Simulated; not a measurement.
MgSe:

```
Se Mg
1.0
     0.00000    2.72550    2.72550
     2.72550    0.00000    2.72550
     2.72550    2.72550    0.00000
Se Mg
1 1
Cartesian
  2.7255 2.7255 2.7255
  0.0000 0.0000 0.0000
```

| Item | Value |
| --- | --- |
| Program | unnamed code |
| Task | relaxation of cell and atoms |
| Functional | BLYP |
| Dispersion | D3(BJ) |
| Potentials or basis | built-in PAW |
| Cutoff | 420 eV (not typed: the program's choice for these potentials) |
| k mesh | 8 × 8 × 8 |
| Occupations | fermi-dirac, width 0.05 eV |
| Spin | no spin polarisation |

At the start: volume 20.25 Å³/atom.

Question: How do energy, volume and symmetry change on relaxing?

Answer: It ends after 4 steps and the volume is 19.54 Å³/atom (-3.5 %); space group Fm-3m (No. 225, to 0.05 Å).

The path:
| step | energy change (eV) | largest force (eV/Å) | volume (Å³) |
| --- | --- | --- | --- |
| 1 | 0.0000 | 0.0000 | 40.49 |
| 2 | -0.0105 | 0.0000 | 38.71 |
| 3 | -0.0111 | 0.0000 | 39.07 |
| 4 | -0.0110 | 0.0000 | 39.07 |

Final structure:
```
Se Mg
1.0
     0.00000    2.69323    2.69323
     2.69323    0.00000    2.69323
     2.69323    2.69323    0.00000
Se Mg
1 1
Direct
  0.50000 0.50000 0.50000
  0.00000 0.00000 0.00000
```

Caveat: the plane-wave basis is chosen anew once the cell has moved, so the energies of steps on either side of that aren't comparable; the PAW data sets come from PBE, with cores solved anew for the run's functional, which leaves a small shift of forces and pressure.

The BLYP+D3(BJ) cell relaxation behind this (2 atoms in its input) needed 1.1 s of wall time on 2 threads of AMD EPYC 9R45 (Zen 5), with a peak memory of 0.38 GiB. Command: `dft run input.yaml --threads 2 --pin off --max-ram 5632MiB --backend cpu --events-out ev --progress --plain --runs-dir out`. The host was shared, and the program was a development build.
